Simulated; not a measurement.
# Ir (fcc type): a single-point run

Aim: a sound single-point run of Ir (fcc type).

Program: an electronic-structure code. Level of theory: DFT, PBE, all-electron LAPW, scalar-relativistic. These are calculated values, not measurements.

**What is known from experiment.**

Iridium (fcc metal, Fm-3m): electronic spectra and dielectric response

Iridium is a face-centred cubic metal held together largely by a broad, partly filled 5d band that crosses the Fermi level, so its low-energy optical response joins free-carrier and interband parts. Reflectivity of a sputtered polycrystalline film on oxidised silicon at room temperature, analysed by Kramers–Kronig transformation and Drude–Lorentz fitting, gives a bound-charge dielectric constant at zero frequency of 48 ± 10 [3]. This excludes the Drude term and corresponds to the interband part of a calculated response. Because the crystal is cubic, the film gives the same optical information as a single crystal [3]. The interband absorption peaks include those at 1.0, 1.9, 3.1 and 4.2 eV; they are assigned to transitions from occupied to empty 5d bands with the help of a calculated density of states [3].

Valence-band photoemission on iridium powder places the d-band centre at −3.99 eV relative to the Fermi level [4]. The spectrum samples occupied states only, so a centre taken over the whole d band would lie higher.

The empty 5d states appear at the L₃ edge. The fitted white-line maximum of a powder at room temperature is at 11218.1 ± 0.1 eV [1], while the first derivative for a metal foil gives a threshold of 11215.8 eV [2]. The two mark different points of the edge and need not coincide.

For the metallic component of the 4f₇/₂ and 4f₅/₂ core levels, photoemission gives about 61.0 and 64.0 eV in an anodised Ir(Ni) film on glassy carbon [5], and 60.8 and 63.8 eV in a partly oxidised film grown by atomic layer deposition on NiO/Ni/ZrO₂/n-Si [6]. The spin-orbit splitting is 3.0 eV in both.

Sources

[1] "Spin-Orbit Coupling in Iridium-Based 5d Compounds Probed by X-ray Absorption Spectroscopy" (2012, arXiv:1205.6540)
[2] "Iridium Single Atoms to Nanoparticles: Nurturing the Local Synergy with Cobalt‐Oxide Supported Palladium Nanoparticles for Oxygen Reduction Reaction" (2024, doi:10.1002/advs.202404076)
[3] "Dielectric constants of Ir, Ru, Pt, and IrO2: Contributions from bound charges" (2006, arXiv:cond-mat/0607027)
[4] "Sub-10-nm-sized Au@AuxIr1−x metal-core/alloy-shell nanoparticles as highly durable catalysts for acidic water splitting" (2024, doi:10.1093/nsr/nwae056)
[5] "Oxygen Evolution Reaction at IrO2/Ir(Ni) Film Electrodes Prepared by Galvanic Replacement and Anodization: Effect of Precursor Ni Film Thickness" (2019, doi:10.3390/molecules24112095)
[6] "Atomically dispersed iridium catalysts on silicon photoanode for efficient photoelectrochemical water splitting" (2023, doi:10.1038/s41467-023-36335-0)

The runs below aren't set against these values.

## 1. The system as given

The structure is cubic, space group Fm-3m (No. 225). The conventional cell has a = 3.738 Å, b = 3.738 Å, c = 3.738 Å, α = 90.00°, β = 90.00°, γ = 90.00°. Ir (site symmetry m-3m) has 12 Ir at 2.64 Å as nearest neighbours.

As a file:

```
Ir
1.0
     0.00000    1.86895    1.86895
     1.86895    0.00000    1.86895
     1.86895    1.86895    0.00000
Ir
1
Direct
  0.00000 0.00000 0.00000
```

## 2. Input and run

The input, input.yaml:

```yaml
crystal:
  lattice:
    - [0.0, 1.8689458059, 1.8689458059]
    - [1.8689458059, 0.0, 1.8689458059]
    - [1.8689458059, 1.8689458059, 0.0]
  atoms:
    - { symbol: Ir, position: [0.0, 0.0, 0.0] }
kpoints:
  mp_grid: { grid: [17, 17, 17] }
scf:
  occupations: { method: fermi_dirac, width: 1.0 }
  max_iter: 50
hamiltonian:
  xc: pbe
  pseudopotentials: { kind: all_electron, lapw: { basis_error: 0.001 } }
output:
  forces: true
  stress: true
  eigenvalues: true
  populations: true
```

Launch:

```
dft run input.yaml --threads 1 --pin off --max-ram 2048MiB --backend cpu --events-out ev --progress --plain --runs-dir out
```

Q: Will this input give a usable result? If not, why, and what should change?

The run converged and reported no error. It gives a pressure of 71 GPa, which is large; a structure far from rest gives such values too, whatever the setting.

The suspect setting: scf.occupations.width is 1.0. The width is far wider than usual, so occupations near the Fermi level are blurred and the entropy term grows. A Fermi-Dirac width of 1 eV is an electron temperature of 11600 K.

To check: set scf.occupations.width to 0.1.

Cost: of two timed runs behind this, the shorter needed 18 s of wall time and the longer 22 s, on one thread of Arm Neoverse V1. The hosts were shared with other jobs. The program was a development build.
